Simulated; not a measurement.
## SiC: Al on a Si site

Level of theory: DFT PBE, scalar-relativistic, plane waves, PAW. (420 eV cutoff, 3×3×3 k-mesh, Gaussian smearing of 0.01 eV, collinear spin in charge 0 alone)

Host crystal, relaxed:

```cif
data_structure
_symmetry_space_group_name_H-M 'P 1'
_symmetry_Int_Tables_number 1
_cell_length_a 3.0969
_cell_length_b 3.0969
_cell_length_c 3.0969
_cell_angle_alpha 60.000
_cell_angle_beta 60.000
_cell_angle_gamma 60.000
_cell_volume 21.00
loop_
_atom_site_label
_atom_site_type_symbol
_atom_site_fract_x
_atom_site_fract_y
_atom_site_fract_z
_atom_site_occupancy
Si1 Si 0.75000 0.75000 0.75000 1
C1 C 0.00000 0.00000 0.00000 1
```

Supercell of 16 atoms, rows in host cell vectors: 0 -2 2; 0 0 2; -2 0 2. Atoms relax at the host's cell from a start displaced at random by 0.06 Å near the defect, so other minima may exist. The cell is small, so energies carry finite-size errors of tenths of an eV. The host's Kohn–Sham gap is 1.37 eV. Atoms are taken from and returned to the elements' standard states. Charged cells are corrected for image charges with the computed static dielectric tensor (mean 10.4) and aligned with the host's potential at far atoms (alignment terms reach 0.16 eV; the program doubts the alignment in some charges, where it is up to 0.16 eV). No band-filling term is added, and the Fermi level counts from the host's valence band top.

Defect: Al on a Si site at (0.750, 0.750, 0.750) of the host cell.

Q: What is the formation energy of the neutral defect?

A: 1.77 eV.

Q: Does the neutral defect carry a moment, and how do its surroundings relax?

A: It changes the cell's moment by 0.78 μB (a fraction, from partly filled bands). The nearest neighbours before are 4 C at 1.90 Å; after relaxation the atoms near the site are 3 C at 1.96 Å, 1 C at 1.97 Å; the largest move is 0.07 Å.

Q: Charges 0, -1 were computed. Which is stable where in the gap?

A: Among the charges computed the stable one is 0 at the valence band top, changing to -1 at 0.46 eV. In charge 0 the cell has partly filled bands: a level of the defect may be part filled, the carrier may sit in the host's bands, or levels may cross between the k points, so transitions that involve it are doubtful. Levels between neighbouring charges: (0/-1) 0.46 eV.

Cost: 3 runs of about 17 core-minutes in all, on AMD EPYC (Zen 3) (shared hosts).